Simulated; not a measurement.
YGe$_{2}$Ru$_{2}$ at several levels of theory

One geometry, relaxed with PBE, and single points on it; plane waves with PAW potentials, scalar-relativistic unless the row names spin-orbit coupling. No spin polarisation. Meshes are on the primitive cell of 5 atoms. Gaps are the least over mesh and band path; pressure is positive in compression. Smearing is Gaussian, 0.10 eV.

```yaml
crystal:
  lattice:
    - [-2.13084, 2.13084, 4.94592]
    - [2.13084, -2.13084, 4.94592]
    - [2.13084, 2.13084, -4.94592]
  atoms:
    - { symbol: Y, position: [0.00000, 0.00000, 0.00000] }
    - { symbol: Ge, position: [0.36969, 0.36969, 0.00000] }
    - { symbol: Ge, position: [0.63031, 0.63031, 0.00000] }
    - { symbol: Ru, position: [0.75000, 0.25000, 0.50000] }
    - { symbol: Ru, position: [0.25000, 0.75000, 0.50000] }
```

| level | cutoff (eV) | k mesh | gap (eV) | pressure (GPa) | rough cost with bands (core-min) |
| --- | --- | --- | --- | --- | --- |
| PBE | 420 | 12×12×12 | 0 | 0.0 | 7 |

What do r2SCAN, LDA give on the same cell?

| level | cutoff (eV) | k mesh | gap (eV) | pressure (GPa) | rough cost with bands (core-min) |
| --- | --- | --- | --- | --- | --- |
| r2SCAN | 500 | 12×12×12 | 0 | -3.1 | 10 |
| LDA | 420 | 12×12×12 | 0 | -9.0 | 7 |

Hardware for the timed runs behind this: one thread of Intel Xeon at 2.5 GHz (Skylake/Cascade Lake). The hosts were shared, and the program was a development build.
